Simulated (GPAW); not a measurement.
The system is InGaN2.

```
In Ga N
1.0
     3.39929    0.00000    0.00000
    -1.69964    2.94387    0.00000
     0.00000    0.00000    5.55161
In Ga N
1 1 2
Direct
  0.00000 0.00000 0.99840
  0.66667 0.33333 0.49536
  0.00000 0.00000 0.60222
  0.66667 0.33333 0.14562
```

The cell comes from a database or a generator and needn't be the stable form of this composition.

- Program: GPAW 26.7.0
- Task: single point
- Functional: PBEsol
- Potentials or basis: PAW data sets generated in the run's folder for this functional
- Cutoff: 800 eV
- Basis: pw
- k mesh: 9 × 9 × 5
- Occupations: fermi-dirac, width 0.05 eV
- Spin: no spin polarisation

On this cell: pressure -3.9 GPa; largest force 0.579 eV/Å; band gap on the k mesh 0.20 eV, direct.

The same run follows on a disturbed copy (atoms moved at random, drawn with an rms of 0.05 Å):

```xyz
4
Lattice="3.3993 0.0000 0.0000 -1.6996 2.9439 0.0000 0.0000 0.0000 5.5516" Properties=species:S:1:pos:R:3 pbc="T T T"
In   -0.0235   -0.0089    5.5268
Ga    1.7277    0.9295    2.7270
N     0.0278    0.0329    3.3286
N     1.7031    1.0008    0.8106
```

What changes?

The energy moves by +14.2 meV/atom; pressure -3.4 GPa; largest force 1.074 eV/Å; band gap on the k mesh 0.19 eV, direct.

Forces in eV/Å, atoms in the order of the input:
```
In   0.291  0.293  0.022
Ga  -0.033  0.678  0.596
N   -0.045 -0.653  0.385
N   -0.214 -0.318 -1.003
```

Stress tensor (GPa, compression positive):
```
-4.34 -0.63 -0.54
-0.63 -4.43 -1.30
-0.54 -1.30 -1.46
```

Caveats: spin-orbit coupling is left out, which moves the levels of the heavy elements.

Timing: of two timed runs behind this (PBEsol single point; inputs of 4 atoms), the shorter needed 61 s of wall time and the longer 3.8 min, on one thread of Arm Neoverse V2. The hosts were shared, so the times are rough.
